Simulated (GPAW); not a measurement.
# InAs (F-43m) in GPAW: notebook, part 2 of 2

GPAW 26.7.0.

## 4. Single point, PBEsol

Input file run.py:

```python
from ase.dft.bandgap import bandgap
from ase.io import read, write
from ase.units import GPa
from gpaw import GPAW, PW, setup_paths

setup_paths.insert(0, '.')

atoms = read('InAs.xyz')

calc = GPAW(mode=PW(450),
            xc='PBEsol',
            kpts={'size': (6, 6, 6), 'gamma': True},
            occupations={'name': 'fermi-dirac', 'width': 0.05},
            nbands=18,
            convergence={'density': 1e-05, 'energy': 1e-05},
            maxiter=80,
            txt='gpaw.txt')
atoms.calc = calc
energy = atoms.get_potential_energy()
forces = atoms.get_forces()
stress = atoms.get_stress()
calc.write('gs.gpw')
write('result.traj', atoms)
print(f'Energy: {energy:.6f} eV')
print('Forces (eV/A):')
print(forces.round(4))
print('Stress (GPa):', (stress / GPa).round(3))
print('Fermi level:', round(calc.get_fermi_level(), 4), 'eV')
print(f'Gap: {bandgap(calc)[0]:.4f} eV, direct: {bandgap(calc, direct=True)[0]:.4f} eV')
```

Input file InAs.xyz:

```xyz
2
Lattice="0.0000000000 3.0180000000 3.0180000000 3.0180000000 0.0000000000 3.0180000000 3.0180000000 3.0180000000 0.0000000000" Properties=species:S:1:pos:R:3 pbc="T T T"
In     0.0000000000      0.0000000000      0.0000000000
As     4.5270000000      4.5270000000      4.5270000000
```

Potentials or basis: PAW data sets generated in the run's folder for this functional, pw.

On the command line:

```sh
$ gpaw-setup -f PBEsol As In
$ OMP_NUM_THREADS=1 python run.py
```

gpaw.txt:

```text
__  _  _
 | _ |_)|_||  |
 |__||  | ||/\| - 26.7.0

Input parameters:
  mode=PW(ecut=450.00000000000006),
  convergence={'density': 1e-05, 'energy': 1e-05},
  kpts=MonkhorstPack(size=(6, 6, 6), gamma=True),
  maxiter=80,
  nbands=18,
  occupations=Occupations(name='fermi-dirac', width=0.05),
  xc=XC(name='PBEsol')

Diagonalizing LCAO Hamiltonian
Converting LCAO to pw mode

                     As

       In

Atoms  # Å, Bohr magnetons
|   | symbol |        x |        y |        z |    initial magnetic moments |
|---|--------|----------|----------|----------|-----------------------------|
| 0 |     In | 0.000000 | 0.000000 | 0.000000 | ( 0.0000,  0.0000,  0.0000) |
| 1 |     As | 4.527000 | 4.527000 | 4.527000 | ( 0.0000,  0.0000,  0.0000) |

Unit cell  # Å
| periodic |        x |        y |        z |  lengths |    angles |
|----------|----------|----------|----------|----------|-----------|
|      yes | 0.000000 | 3.018000 | 3.018000 | 4.268097 | 60.000000 |
|      yes | 3.018000 | 0.000000 | 3.018000 | 4.268097 | 60.000000 |
|      yes | 3.018000 | 3.018000 | 0.000000 | 4.268097 | 60.000000 |

Number of symmetries: 24
Symmetry operations  # r_c * U_cc + t_c -> r_c
|    | kind |            matrix            |
|----|------|------------------------------|
|  0 |  E   |  1, 0, 0,  0, 1, 0,  0, 0, 1 |
|  1 |  σ   |  1, 0, 0,  0, 0, 1,  0, 1, 0 |
|  2 |  σ   |  1, 0,-1,  0, 1,-1,  0, 0,-1 |
|  3 |  C3  |  1, 0,-1,  0, 0,-1,  0, 1,-1 |
|  4 |  C3  |  1,-1, 0,  0,-1, 1,  0,-1, 0 |
|  5 |  σ   |  1,-1, 0,  0,-1, 0,  0,-1, 1 |
|  6 |  σ   |  0, 1, 0,  1, 0, 0,  0, 0, 1 |
|  7 |  C3  |  0, 1, 0,  0, 0, 1,  1, 0, 0 |
|  8 |  C2  |  0, 1,-1,  1, 0,-1,  0, 0,-1 |
|  9 |  S4  |  0, 1,-1,  0, 0,-1,  1, 0,-1 |
| 10 |  C3  |  0, 0, 1,  1, 0, 0,  0, 1, 0 |
| 11 |  σ   |  0, 0, 1,  0, 1, 0,  1, 0, 0 |
| 12 |  S4  |  0, 0,-1,  1, 0,-1,  0, 1,-1 |
| 13 |  C3  |  0, 0,-1,  0, 1,-1,  1, 0,-1 |
| 14 |  S4  |  0,-1, 1,  1,-1, 0,  0,-1, 0 |
| 15 |  C2  |  0,-1, 1,  0,-1, 0,  1,-1, 0 |
| 16 |  C3  |  0,-1, 0,  1,-1, 0,  0,-1, 1 |
| 17 |  S4  |  0,-1, 0,  0,-1, 1,  1,-1, 0 |
| 18 |  S4  | -1, 1, 0, -1, 0, 1, -1, 0, 0 |
| 19 |  C3  | -1, 1, 0, -1, 0, 0, -1, 0, 1 |
| 20 |  C3  | -1, 0, 1, -1, 1, 0, -1, 0, 0 |
| 21 |  S4  | -1, 0, 1, -1, 0, 0, -1, 1, 0 |
| 22 |  σ   | -1, 0, 0, -1, 1, 0, -1, 0, 1 |
| 23 |  C2  | -1, 0, 0, -1, 0, 1, -1, 1, 0 |

BZ-sampling:
  Number of BZ points: 216
  Number of IBZ points: 16

  Monkhorst-Pack size: [6, 6, 6]
  Monkhorst-Pack shift: [0.08333333333333333, 0.08333333333333333, 0.08333333333333333]

K-points  # in reciprocal-cell coordinates
[... 65 lines left out ...]
    compensation charges:
      type: gauss
      rc: 0.33  # [Å]
      lmax: 2
    cutoffs:
      filter: 1.87  # [Å]
      core: 2.96  # [Å]
    projectors
    | kind |    occ | energy [eV] | rcut [Å] |
    |------|--------|-------------|----------|
    |   4s |  2.000 |     -14.495 |    1.058 |
    |   4p |  3.000 |      -5.197 |    1.058 |
    |    s |        |      12.716 |    1.058 |
    |    p |        |      22.014 |    1.058 |
    |    d |        |       0.000 |    1.058 |

    Using partial waves for As as LCAO basis

Reference energy: -221362.052302  # eV

eigensolver:
  PPCG
  Converge bands: occupied
  niter=2

density mixing:
  MSR1-Mixer
  Pratt-step length: 0.05
  Maximum mixing coefficient: 0.75
  Old densities: 10
  SVD Regularization: 0.005
  Good broyden scale: 1.0
  Trust region scale: 1.0
  Backstep threshold: 4.0
  History deletion threshold: 6.0
  Fourier metric: weight=20.0, sigma=0.015

occupation numbers:
  Fermi-Dirac:
    width: 0.0500  # eV

poisson solver:
  ecut: 3600.0000000000005  # eV

xc functional:
  name: PBEsol with 2 nearest neighbor stencil

convergence criteria:
- Maximum integral of absolute [dens]ity change: 1e-05 electrons / valence electron
- Maximum [total energy] change in last 3 cyles: 1e-05 eV / valence electron
- Maximum integral of absolute [eigenst]ate change: 4e-08 eV^2 / valence electron
maximum number of iterations: 80

SCF iterations
|iter     | |      energy | eigst |  dens |
|---------|-|-------------|-------|-------|
|iter:   1| |   -8.876716 | -0.52 |       |
|iter:   2| |   -8.831485 | -2.50 | -1.19 |
|iter:   3| |   -8.646869 | -2.03 | -1.23 |
|iter:   4| |   -8.645486 | -3.48 | -1.83 |
|iter:   5| |   -8.645307 | -4.27 | -2.37 |
|iter:   6| |   -8.645329c| -5.67 | -3.19 |
|iter:   7| |   -8.645331c| -6.56 | -3.65 |
|iter:   8| |   -8.645331c| -8.38c| -4.66 |
|iter:   9| |   -8.645331c| -8.63c| -5.41c|

Converged in 9 steps
Energy contributions relative to reference atoms: (reference = -221362.052302)

Energy contributions:
  Kinetic:          24.874647
  Coulomb:         -22.968896
  Zero:              0.202888
  External:          0.000000
  Xc:              -10.753502
  Entropy:          -0.000937
  Spinorbit:         0.000000
  ----------------------------
  Free energy:      -8.645800
  Extrapolated:     -8.645331

dipole moment: (-17.140693, -17.140693, -17.140693)  # |e|*Ang

Fermi level: 4.812
Eigenvalues  # (at kpt = [0.000, 0.000, 0.000])
| band index |      eig [eV] | occ [0-2] |
|------------|---------------|-----------|
|          0 |        -9.492 |     2.000 |
|        ... |               |           |
|          2 |        -9.492 |     2.000 |
|          3 |        -9.361 |     2.000 |
|          4 |        -9.361 |     2.000 |
|          5 |        -7.149 |     2.000 |
|          6 |         4.520 |     1.994 |
|          7 |         4.776 |     1.344 |
[... 8 lines left out ...]
|         16 |        15.145 |     0.000 |
|         17 |        15.145 |     0.000 |

No gap
No difference between direct/indirect transitions

Forces  # eV/Ang
|       x |        y |        z |
|---------|----------|----------|
| 0.00000 |  0.00000 |  0.00000 |  # In   0
| 0.00000 | -0.00000 | -0.00000 |  # As   1

Stress tensor  # eV/Ang^3
|         x |         y |         z |
|-----------|-----------|-----------|
| -0.002305 | -0.000000 |  0.000000 |
| -0.000000 | -0.002305 |  0.000000 |
|  0.000000 |  0.000000 | -0.002305 |

# Writing to gs.gpw (mode='')
```

stdout:

```text
Energy: -8.645331 eV
Forces (eV/A):
[[ 0.  0.  0.]
 [ 0. -0. -0.]]
Stress (GPa): [-0.369 -0.369 -0.369  0.     0.    -0.   ]
Fermi level: 4.8117 eV
Gap: 0.0000 eV, direct: 0.0000 eV
```

Results:

```
Free energy            : -8.6458 eV
Pressure               : 0.4 GPa
Band gap on the k mesh : none (metal or under the smearing width)
```

Levels at points of the mesh, in eV from the Fermi level:
```csv
k point,band 6,band 7,band 8,band 9,band 10,band 11,band 12,band 13
"(0.00, 0.00, 0.00)",-11.96,-0.29,-0.04,-0.04,-0.04,3.80,3.80,3.80
"(0.50, 0.50, 0.00)",-9.90,-5.94,-2.41,-2.41,1.39,1.95,9.08,9.21
"(0.50, 0.50, 0.50)",-10.45,-5.88,-1.05,-1.05,0.85,4.58,4.58,6.69
```

Caveat: the cutoff is short for stress and forces, so pressures can be off by a GPa or more; this crystal is a semiconductor, whose small gap the functional closes, so the metal is an error of the method.

## 5. Summary

```csv
task,level,potentials or basis,cell,k mesh,cutoff (eV),maxiter,optimizer,fmax,max steps,target pressure,gap on the mesh (eV),pressure (GPa)
relaxation of cell and atoms,RPBE,"the program's PAW data sets (release 1.2.1) made for this functional, pw",relaxed to 1 GPa,8 × 8 × 8,600,150,FIRE,0.05 eV/Å,100,1 GPa,none,0.9
relaxation of cell and atoms,revPBE,"the program's PAW data sets (release 1.2.1) made for this functional, pw",relaxed,8 × 8 × 8,600,150,BFGS,0.02 eV/Å,60,-,none,0.0
single point,PBEsol,"PAW data sets generated in the run's folder for this functional, pw",as given,6 × 6 × 6,450,80,-,-,-,-,none,0.4
```

Alike in all rows: no spin polarisation; smearing fermi-dirac 0.05 eV.

Caveats: this crystal is a semiconductor, whose small gap the functional closes, so the metal is an error of the method; the real-space grid changes only in steps as the cell moves (some runs); the cutoff is short for stress and forces, so pressures can be off by a GPa or more (some runs).

Total energies depend on the potentials used, so only differences within one code and one set of settings carry meaning.

## 6. Comparison with measurements

Step 4. Measured gap of InAs: 0.418 eV (direct; 4.2 K; a printed reference work, data compilation). This calculation gives 0.00 eV (-0.42 eV). Spin-orbit coupling on As, In is left out. The value is that of PBEsol on a finite k mesh, which can miss the band edges, without temperature or zero-point motion. Semilocal functionals fall short of measured gaps as a rule.
